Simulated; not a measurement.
# SnP: bands on a fine mesh, and optics

What do the bands imply for light and for carriers? Levels are solved on a fine mesh after the ground state. Runs: cell and atoms relaxed (PAW); reference run (PAW and LAPW).

Computed with an electronic-structure code (DFT PBEsol, frozen-core PAW and all-electron LAPW, scalar-relativistic unless said, unless a step's input says otherwise).

## (1) The system as given

It takes space group I4mm (No. 107, tetragonal). Conventional cell: a = 3.831 Å, b = 3.831 Å, c = 5.963 Å, α = 90.00°, β = 90.00°, γ = 90.00°. Sn (site symmetry 4mm) is surrounded by 5 P at 2.55 to 2.74 Å. Around P (site symmetry 4mm) lie 5 Sn at 2.55 to 2.74 Å.

Structure file:

```xyz
2
Lattice="-1.9155 1.9155 2.9815 1.9155 -1.9155 2.9815 1.9155 1.9155 -2.9815" Properties=species:S:1:pos:R:3 pbc="T T T"
Sn    0.0000    0.0000    0.0000
P     0.0000    0.0000    2.5522
```

Cartesian axes are those of the input's lattice vectors. The structure goes back to a database entry.

## (2) Cell and atoms relaxed, PAW

input.yaml

```yaml
crystal:
  lattice:
    - [-1.9155, 1.9155, 2.9815]
    - [1.9155, -1.9155, 2.9815]
    - [1.9155, 1.9155, -2.9815]
  atoms:
    - { symbol: Sn, position: [0.0, 0.0, 0.0] }
    - { symbol: P, position: [0.428, 0.428, 0.0] }
kpoints:
  mp_grid: { grid: [14, 14, 14] }
scf:
  occupations: { method: fermi_dirac, width: 0.1 }
hamiltonian:
  xc: pbesol
  pseudopotentials: { kind: paw }
relax:
  f_tol: 0.002
  max_steps: 80
  cell: {}
output:
  forces: true
  stress: true
```

The run is started by

```sh
dft run input.yaml --threads 1 --pin off --max-ram 3072MiB --backend cpu --events-out ev --progress --plain --runs-dir out
```

What it wrote:

```text
Engine: dft
Pseudopotentials: kind: paw
Pseudopotential: Sn, paw, valence charge 14, recommended cutoff 420 eV (normal), Sn.paw
Pseudopotential: P, paw, valence charge 5, recommended cutoff 420 eV (normal), P.paw
Functional definition: PBEsol
  exchange = pbesol_x
  correlation = pbesol_c
Crystal: 2 atoms, lattice volume = 43.758 Å³
Basis set: ecut = 420 eV, 869 PW (Γ), exchange–correlation on 54×54×54 points (8 copies of the dense FFT grid, shifted against one another)
Bands: 14, of which v1, the nominal top of the filled ones, is band 10 counted from 1 (9 counted from 0)
Symmetry: 8 space group operations
Space group: I4mm (ITA 107), of the structure as read, at distance tolerance 3.5e-5 Å
k-points: 244 of 2744 (time reversal used)
Non-local potential: Sn, projectors of the file, l = 0: 2, l = 1: 2, l = 2: 2, l = 3: 2
Non-local potential: P, projectors of the file, l = 0: 2, l = 1: 2, l = 2: 2
PAW form: soft (Blöchl's): semilocal exchange-correlation on the pseudo side does not see the compensation charge
PAW frozen core: Sn, regenerated for the run's functional, and the local potential with it (the file was generated under x = pbe(κ = 0.804, μ = 0.2195149727645171), c = pbe(β = 0.06672455060314922))
PAW frozen core: P, regenerated for the run's functional, and the local potential with it (the file was generated under x = pbe(κ = 0.804, μ = 0.2195149727645171), c = pbe(β = 0.06672455060314922))
PAW one-centre angular grid: Sn, 590 points (default); XC on 64 Gauss nodes
PAW one-centre angular grid: P, 110 points (default); XC on 64 Gauss nodes
Initial density: superposition of atomic densities (neutral atoms: chi_scale 0, normalization atom), corrected by the library's trained network
Initial wavefunctions: pseudopotential atomic-orbital guess
Functional: x = pbesol(κ = 0.804, μ = 0.12345679012345678), c = pbesol(β = 0.046)
SCF iter   1: F=—  HF=-6689.936943 eV  |F-HF|=—  |Δ(HF+E_count)|=         —  Δρ=4.51e-3  dr2=1.48e-2  ethr=1.77e-3  ⟨swp⟩=6.0  Hψ=21233  notcnv=0
preconditioner: auto → Kerker (q_TF=auto, 2.374 Å⁻¹)  [metal: Δε(μ)=0.045 eV  Ē_g=18.344 eV  σ=0.100 eV  W_gap=0.11  n_scr=14 (ndim 8)  ℏωp=24.5 eV  f_vac=0.000  D(μ)=0.55/eV (n_scr^D=0)]
SCF iter   2: F=—  HF=-6689.932335 eV  |F-HF|=—  |Δ(HF+E_count)|=   4.61e-3  Δρ=2.56e-3  dr2=4.40e-3  ethr=7.78e-5  ⟨swp⟩=1.8  Hψ=5706  notcnv=0
SCF iter   3: F=—  HF=-6689.931049 eV  |F-HF|=—  |Δ(HF+E_count)|=   1.29e-3  Δρ=7.57e-4  dr2=1.47e-4  ethr=2.32e-5  ⟨swp⟩=2.7  Hψ=5901  notcnv=0
SCF iter   4: F=—  HF=-6689.930972 eV  |F-HF|=—  |Δ(HF+E_count)|=   7.75e-5  Δρ=3.22e-4  dr2=3.14e-5  ethr=7.76e-7  ⟨swp⟩=2.1  Hψ=5419  notcnv=0
SCF iter   5: F=—  HF=-6689.930975 eV  |F-HF|=—  |Δ(HF+E_count)|=   2.82e-6  Δρ=1.02e-4  dr2=4.14e-6  ethr=1.65e-7  ⟨swp⟩=2.0  Hψ=5578  notcnv=0
SCF iter   6: F=—  HF=-6689.930973 eV  |F-HF|=—  |Δ(HF+E_count)|=   1.16e-6  Δρ=2.53e-5  dr2=3.29e-7  ethr=2.18e-8  ⟨swp⟩=2.2  Hψ=5739  notcnv=0
SCF iter   7: F=-6689.930973 eV  HF=-6689.930973 eV  |F-HF|=6.56e-9  |Δ(HF+E_count)|=   3.96e-8  Δρ=4.55e-6  dr2=9.51e-9  ethr=5.26e-10  ⟨swp⟩=5.1  Hψ=12275  notcnv=0
SCF 1 converged in 7 iterations: F = -6689.930973 eV  dr2 = 9.51e-9
relax step   1: F+E_penalty+E_count = -6689.93097338 eV  Δ(F+E_penalty+E_count) = +0.000e0 eV  max|allowed force component| = 3.598e-1 eV/Å  Δτ_max = 0.0000 Å  P = +0.028 GPa  Ω = 43.758 Å³  (7 SCF iters, dr2 threshold 1.00e-7 eV, accepted)
Crystal: 2 atoms, lattice volume = 43.095 Å³
Basis set: ecut = 420 eV, 821 PW (Γ), exchange–correlation on 54×54×54 points (8 copies of the dense FFT grid, shifted against one another)
Initial density: handed on by an earlier stage of this run
Initial wavefunctions: those handed on with the density
iter 1 solved again at ethr=8.87e-6 eV; its pass at ethr=3.10e-3 eV (dr2=1.68e-3 eV) is discarded
SCF iter   1: F=—  HF=-6689.942561 eV  |F-HF|=—  |Δ(HF+E_count)|=         —  Δρ=2.18e-3  dr2=1.66e-3  ethr=8.87e-6  ⟨swp⟩=2.1  Hψ=26249  notcnv=0
preconditioner: auto → Kerker (q_TF=auto, 2.380 Å⁻¹)  [metal: Δε(μ)=0.005 eV  Ē_g=18.387 eV  σ=0.100 eV  W_gap=0.01  n_scr=14 (ndim 8)  ℏωp=24.7 eV  f_vac=0.000  D(μ)=0.54/eV (n_scr^D=0)]
SCF iter   2: F=—  HF=-6689.942277 eV  |F-HF|=—  |Δ(HF+E_count)|=   2.84e-4  Δρ=1.29e-3  dr2=6.43e-4  ethr=8.75e-6  ⟨swp⟩=1.1  Hψ=3450  notcnv=0
SCF iter   3: F=—  HF=-6689.942122 eV  |F-HF|=—  |Δ(HF+E_count)|=   1.55e-4  Δρ=1.54e-4  dr2=1.21e-5  ethr=3.38e-6  ⟨swp⟩=2.1  Hψ=4210  notcnv=0
SCF iter   4: F=—  HF=-6689.942122 eV  |F-HF|=—  |Δ(HF+E_count)|=   1.73e-7  Δρ=5.23e-5  dr2=1.21e-6  ethr=6.36e-8  ⟨swp⟩=2.6  Hψ=6019  notcnv=0
SCF iter   5: F=-6689.942122 eV  HF=-6689.942122 eV  |F-HF|=7.81e-10  |Δ(HF+E_count)|=   7.23e-8  Δρ=1.33e-5  dr2=8.41e-8  ethr=1.05e-9  ⟨swp⟩=5.1  Hψ=12245  notcnv=0
SCF 2 converged in 5 iterations: F = -6689.942122 eV  dr2 = 8.41e-8
relax step   2: F+E_penalty+E_count = -6689.94212175 eV  Δ(F+E_penalty+E_count) = -1.115e-2 eV  max|allowed force component| = 1.077e-2 eV/Å  Δτ_max = 0.0356 Å  P = +0.489 GPa  Ω = 43.095 Å³  energy of the carried Pulay correction = +1.904e-4 eV  (5 SCF iters, dr2 threshold 2.00e-7 eV, accepted)
Crystal: 2 atoms, lattice volume = 43.252 Å³
Basis set: ecut = 420 eV, 853 PW (Γ), exchange–correlation on 54×54×54 points (8 copies of the dense FFT grid, shifted against one another)
iter 1 solved again at ethr=1.91e-7 eV; its pass at ethr=3.10e-3 eV (dr2=3.63e-5 eV) is discarded
SCF iter   1: F=—  HF=-6689.942741 eV  |F-HF|=—  |Δ(HF+E_count)|=         —  Δρ=3.15e-4  dr2=5.68e-5  ethr=1.91e-7  ⟨swp⟩=3.1  Hψ=24919  notcnv=0
preconditioner: auto → Kerker (q_TF=auto, 2.379 Å⁻¹)  [metal: Δε(μ)=0.009 eV  Ē_g=18.374 eV  σ=0.100 eV  W_gap=0.02  n_scr=14 (ndim 8)  ℏωp=24.6 eV  f_vac=0.000  D(μ)=0.55/eV (n_scr^D=0)]
SCF iter   2: F=—  HF=-6689.942730 eV  |F-HF|=—  |Δ(HF+E_count)|=   1.13e-5  Δρ=1.97e-4  dr2=2.32e-5  ethr=1.91e-7  ⟨swp⟩=1.0  Hψ=3417  notcnv=0
SCF iter   3: F=—  HF=-6689.942723 eV  |F-HF|=—  |Δ(HF+E_count)|=   7.24e-6  Δρ=3.26e-5  dr2=6.35e-7  ethr=1.22e-7  ⟨swp⟩=2.1  Hψ=4449  notcnv=0
SCF iter   4: F=-6689.942723 eV  HF=-6689.942723 eV  |F-HF|=1.73e-8  |Δ(HF+E_count)|=   5.27e-8  Δρ=1.04e-5  dr2=5.88e-8  ethr=1.05e-9  ⟨swp⟩=5.1  Hψ=11013  notcnv=0
SCF 3 converged in 4 iterations: F = -6689.942723 eV  dr2 = 5.88e-8
relax step   3: F+E_penalty+E_count = -6689.94272272 eV  Δ(F+E_penalty+E_count) = -6.010e-4 eV  max|allowed force component| = 6.637e-3 eV/Å  Δτ_max = 0.0018 Å  P = +0.109 GPa  Ω = 43.252 Å³  energy of the carried Pulay correction = +1.449e-4 eV  (4 SCF iters, dr2 threshold 2.00e-7 eV, accepted)
Crystal: 2 atoms, lattice volume = 43.297 Å³
iter 1 solved again at ethr=1.88e-8 eV; its pass at ethr=3.10e-3 eV (dr2=3.58e-6 eV) is discarded
SCF iter   1: F=—  HF=-6689.942738 eV  |F-HF|=—  |Δ(HF+E_count)|=         —  Δρ=9.22e-5  dr2=4.07e-6  ethr=1.88e-8  ⟨swp⟩=3.2  Hψ=24565  notcnv=0
preconditioner: auto → Kerker (q_TF=auto, 2.378 Å⁻¹)  [metal: Δε(μ)=0.001 eV  Ē_g=18.368 eV  σ=0.100 eV  W_gap=0.00  n_scr=14 (ndim 8)  ℏωp=24.6 eV  f_vac=0.000  D(μ)=0.55/eV (n_scr^D=0)]
SCF iter   2: F=—  HF=-6689.942738 eV  |F-HF|=—  |Δ(HF+E_count)|=   6.27e-7  Δρ=5.80e-5  dr2=1.78e-6  ethr=1.88e-8  ⟨swp⟩=1.0  Hψ=3416  notcnv=0
SCF iter   3: F=—  HF=-6689.942737 eV  |F-HF|=—  |Δ(HF+E_count)|=   4.28e-7  Δρ=9.29e-6  dr2=5.11e-8  ethr=9.37e-9  ⟨swp⟩=2.3  Hψ=4348  notcnv=0
SCF iter   4: F=-6689.942737 eV  HF=-6689.942737 eV  |F-HF|=1.82e-10  |Δ(HF+E_count)|=   1.07e-9  Δρ=2.78e-6  dr2=3.14e-9  ethr=2.09e-10  ⟨swp⟩=5.0  Hψ=10922  notcnv=0
SCF 4 converged in 4 iterations: F = -6689.942737 eV  dr2 = 3.14e-9
relax step   4: F+E_penalty+E_count = -6689.94273724 eV  Δ(F+E_penalty+E_count) = -1.452e-5 eV  max|allowed force component| = 1.588e-3 eV/Å  Δτ_max = 0.0011 Å  P = -0.000 GPa  Ω = 43.297 Å³  energy of the carried Pulay correction = +1.320e-4 eV  (4 SCF iters, dr2 threshold 3.97e-8 eV, accepted)
Initial wavefunctions: pseudopotential atomic-orbital guess (no wavefunctions were taken with the density)
iter 1 solved again at ethr=5.17e-7 eV; its pass at ethr=3.10e-3 eV (dr2=9.82e-5 eV) is discarded
SCF iter   1: F=—  HF=-6689.942611 eV  |F-HF|=—  |Δ(HF+E_count)|=         —  Δρ=1.10e-5  dr2=1.01e-8  ethr=5.17e-7  ⟨swp⟩=3.2  Hψ=30157  notcnv=0
eigensolver tolerance schedule: the retry pair's looser diagonalisation over-reported the residual by 9755.98 of it (diagonalisation noise at an unbounded share of the residual, at the tolerance the schedule requests for it); recorded, not acted on — ethr = c·dr2/N_el stays at c = 1.0e-1
SCF iter   2: F=—  HF=-6689.942612 eV  |F-HF|=—  |Δ(HF+E_count)|=   9.87e-7  Δρ=6.63e-6  dr2=4.30e-9  ethr=5.30e-11  ⟨swp⟩=4.0  Hψ=8455  notcnv=0
SCF iter   3: F=—  HF=-6689.942612 eV  |F-HF|=—  |Δ(HF+E_count)|=   6.17e-9  Δρ=3.52e-6  dr2=3.08e-9  ethr=2.26e-11  ⟨swp⟩=2.0  Hψ=5929  notcnv=0
SCF iter   4: F=—  HF=-6689.942612 eV  |F-HF|=—  |Δ(HF+E_count)|=   2.13e-9  Δρ=1.55e-6  dr2=7.46e-10  ethr=1.62e-11  ⟨swp⟩=2.0  Hψ=4843  notcnv=0
SCF iter   5: F=—  HF=-6689.942612 eV  |F-HF|=—  |Δ(HF+E_count)|=  3.06e-10  Δρ=8.38e-7  dr2=1.63e-10  ethr=3.93e-12  ⟨swp⟩=2.0  Hψ=5884  notcnv=0
SCF iter   6: F=—  HF=-6689.942612 eV  |F-HF|=—  |Δ(HF+E_count)|=  1.04e-10  Δρ=3.61e-7  dr2=2.89e-11  ethr=1.00e-12  ⟨swp⟩=2.0  Hψ=5242  notcnv=0
SCF iter   7: F=-6689.942612 eV  HF=-6689.942612 eV  |F-HF|=5.46e-12  |Δ(HF+E_count)|=  1.64e-11  Δρ=1.82e-7  dr2=7.01e-12  ethr=1.00e-12  ⟨swp⟩=6.1  Hψ=13385  notcnv=0
SCF 5 converged in 7 iterations: F = -6689.942612 eV  dr2 = 7.01e-12
relax step   5: F+E_penalty+E_count = -6689.94261155 eV  Δ(F+E_penalty+E_count) = +1.257e-4 eV  max|allowed force component| = 1.637e-3 eV/Å  Δτ_max = 0.0000 Å  P = -0.003 GPa  Ω = 43.297 Å³  stress off target by 3.51e-3 GPa  SCF on the basis re-selected at this cell (its energy is not comparable with the rows above)  (7 SCF iters)
basis re-selected at this cell: Δ(F+E_penalty+E_count) = +1.257e-4 eV, ΔP = -0.002 GPa vs the last step (what re-selecting the basis moved, of the pressure what is left beyond the Pulay correction that the steps carried, after the strain that the cell walked since its last selection, with what the two solves' SCF thresholds leave and, on support functions, any second-order correction that the steps lacked; it is no measure of the basis error at this ecutwfc). This SCF's stress stands 3.51e-3 GPa from its target on what of the cell is left free (relax.cell.stress_tol is 5.00e-2 GPa) and its largest allowed force component is 1.64e-3 eV/Å (relax.f_tol is 2.00e-3 eV/Å): within both
SCF converged after 7 iterations
Free energy (F): -6689.942612 eV
Harris-Foulkes:  -6689.942612 eV  (|F-HF|=5.46e-12)
Internal energy: -6689.924282 eV  (E = F + TS)
E sigma→0 (E₀):  -6689.933447 eV
Entropy (-TS):   -0.018329 eV (-9.165 meV/atom)
Fermi energy:    10.063030 eV
--- Per-component energies (eV) ---
  E_band       = -72.582795
  E_kinetic    = 257.213131
  E_local      = -970.451170  (includes V_loc(G=0)·N_el)
  E_nonlocal   = 3.902787
  E_hartree    = 579.056207
  E_xc         = -440.273674
  E_vxc        = -157.735679  (∫ρ·V_xc dr)
  E_paw        = -4620.087948  (= ΣΔE_a)
  E_vpaw       = -363.624178  (= ΣTr[D̂ρ^β])
  E_aug_tail   = 0.000002  (compensation charges beyond the density's cutoff)
  E_ewald      = -1499.614554
  E_core_change = 0.330936  (= ΣΔE_core)
  E_smearing   = -0.018329  (= −TS)
  E_closure    = 0.000000  (closes the sum)
  Σ components = -6689.942612   (vs F -6689.942612, Δ=0.00e0)
--- Forces (eV/Å), atoms counted from 1 ---
  atom   1  Sn    -0.00000000    -0.00000000    -0.00163729
  atom   2  P      0.00000000     0.00000000     0.00163725
  max |Σ_I F_I| component: 4.04e-8 eV/Å
--- Stress (GPa, compression-positive) ---
       -0.002143       0.000000      -0.000000
        0.000000      -0.002143      -0.000000
       -0.000000      -0.000000      -0.003505
  P = ⅓ Tr σ = -0.0026 GPa (-0.026 kbar)
--- Relaxed structure (4 steps of the walk, 4 accepted, 1 SCFs on fresh bases) ---
  F+E_penalty+E_count = -6689.94261155 eV   max|allowed force component| = 1.637e-3 eV/Å   (the final SCF, on the basis selected at the relaxed cell)
  cell:  # Å, volume = 43.2971 Å³
    - [-1.9114201890716453, 1.9114201890716453, 2.962691363823735]
    - [1.9114201890716453, -1.9114201890716453, 2.962691363823735]
    - [1.9114201890716453, 1.9114201890716453, -2.962691363823735]
  atoms:
    - { symbol: Sn, position: [-0.006446318817703005, -0.006446318817703005, 5.344422889049126e-35] }
    - { symbol: P, position: [0.43444631881770296, 0.43444631881770296, -3.6018461326736055e-33] }
```

It took 70 s on 1 thread of Arm Neoverse V1, shared host; peak memory 0.47 GiB.

Relaxation path:

```csv
step,energy from step 1 (eV/cell),largest force component (eV/Å),pressure (GPa),volume (Å³)
1,0.0000,0.3598,0.03,43.76
2,-0.0111,0.0108,0.49,43.09
3,-0.0117,0.0066,0.11,43.25
4,-0.0118,0.0016,0.00,43.30
5,-0.0116,0.0016,0.00,43.30
```

Step 1 is the start. Step 5 repeats the geometry before on a plane-wave basis chosen anew for that cell, so the energy can jump there without any move; the table keeps such jumps.

| input's cell | before | after | change |
| --- | --- | --- | --- |
| a (Å) | 4.028 | 4.011 | -0.4 % |
| b (Å) | 4.028 | 4.011 | -0.4 % |
| c (Å) | 4.028 | 4.011 | -0.4 % |
| α (°) | 123.22 | 123.07 | -0.14° |
| β (°) | 123.22 | 123.07 | -0.14° |
| γ (°) | 84.52 | 84.75 | +0.24° |
| volume (Å³/atom) | 21.88 | 21.65 | -1.1 % |

The largest move, 0.04 Å, apart from the change of the cell, is shared by several atoms, Sn1 among them.

(Part 1 of 2 ends here.)
